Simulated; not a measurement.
# SbAs: strong compression

An exercise on one series of results from a longer session: the logs are not shown, and one member is left open.

Method: DFT, PBE, PAW with the program's default frozen-core files, scalar-relativistic.

## The starting structure

Symmetry: R3m, No. 160, trigonal system. Conventional cell: a = 4.065 Å, b = 4.065 Å, c = 11.150 Å, α = 90.00°, β = 90.00°, γ = 120.00°. Sb (site symmetry 3m) is surrounded by 3 As at 2.73 Å. As (site symmetry 3m) is surrounded by 3 Sb at 2.73 Å.

As a file:

```cif
data_structure
_symmetry_space_group_name_H-M 'P 1'
_symmetry_Int_Tables_number 1
_cell_length_a 4.3957
_cell_length_b 4.3957
_cell_length_c 4.3957
_cell_angle_alpha 55.088
_cell_angle_beta 55.088
_cell_angle_gamma 55.088
_cell_volume 53.20
loop_
_atom_site_label
_atom_site_type_symbol
_atom_site_fract_x
_atom_site_fract_y
_atom_site_fract_z
_atom_site_occupancy
Sb1 Sb 0.77090 0.77090 0.77090 1
As1 As 0.22910 0.22910 0.22910 1
```

Whether this phase is the stable one at these pressures isn't tested.

Atoms are numbered in the order of the input: Sb1, As2.

The first run:

File input.yaml:

```yaml
crystal:
  lattice:
    - [2.0327141219, 1.1735880455, 3.7165943]
    - [-2.0327141219, 1.1735880455, 3.7165943]
    - [0.0, -2.3471760909, 3.7165943]
  atoms:
    - { symbol: Sb, position: [0.77090159, 0.77090159, 0.77090159] }
    - { symbol: As, position: [0.22910041, 0.22910041, 0.22910041] }
kpoints:
  mp_grid: { grid: [11, 11, 11] }
  band_path:
    path:
      - [0.0, 0.0, 0.0]
      - [-0.5, -0.5, -0.5]
      - [-0.5, -0.2331403558, -0.7668596442]
      - [-0.2331403558, 0.2331403558, -0.5]
      - [0.0, 0.0, -0.5]
      - [0.0, 0.0, 0.0]
      - [0.0, 0.3665701779, -0.3665701779]
      - [-0.3665701779, 0.0, -0.6334298221]
      - [-0.5, 0.0, -0.5]
    npoints: 6
scf:
  occupations: { method: fermi_dirac, width: 0.05 }
hamiltonian:
  xc: pbe
  pseudopotentials: { kind: paw }
output:
  forces: true
  stress: true
  eigenvalues: true
  populations: true
```

The run is started by

```sh
$ dft run input.yaml --threads 1 --pin off --max-ram 2048MiB --backend cpu --events-out ev --progress --plain --runs-dir out
```

Steps of the session up to this table: Volume scaled by 1, PAW; Volume scaled by 0.7, PAW; Volume scaled by 0.55, PAW; Volume scaled by 0.45, PAW.

One table of the session follows, with a row left open; its other results are not shown here.

| method | volume over the first | volume (Å³/atom) | pressure (GPa) | largest force (eV/Å) |
| --- | --- | --- | --- | --- |
| PAW | 1 | ? | ? | ? |
| PAW | 0.7 | 18.619 | 49.40 | 3.599 |
| PAW | 0.55 | 14.629 | 136.91 | 7.494 |
| PAW | 0.45 | 11.969 | 280.86 | 12.472 |

Q: Estimate the row for PAW, 1 from the others.

As computed: volume (Å³/atom): 26.599; pressure (GPa): 1.16; largest force (eV/Å): 0.173. In the column «volume (Å³/atom)» it is the highest.

Cost: 4 timed runs behind this (inputs of 2 atoms) took 8.1 to 18 s of wall time each, on one thread of Intel Xeon Platinum 8488C (Sapphire Rapids). The hosts were shared, and the program was a development build.
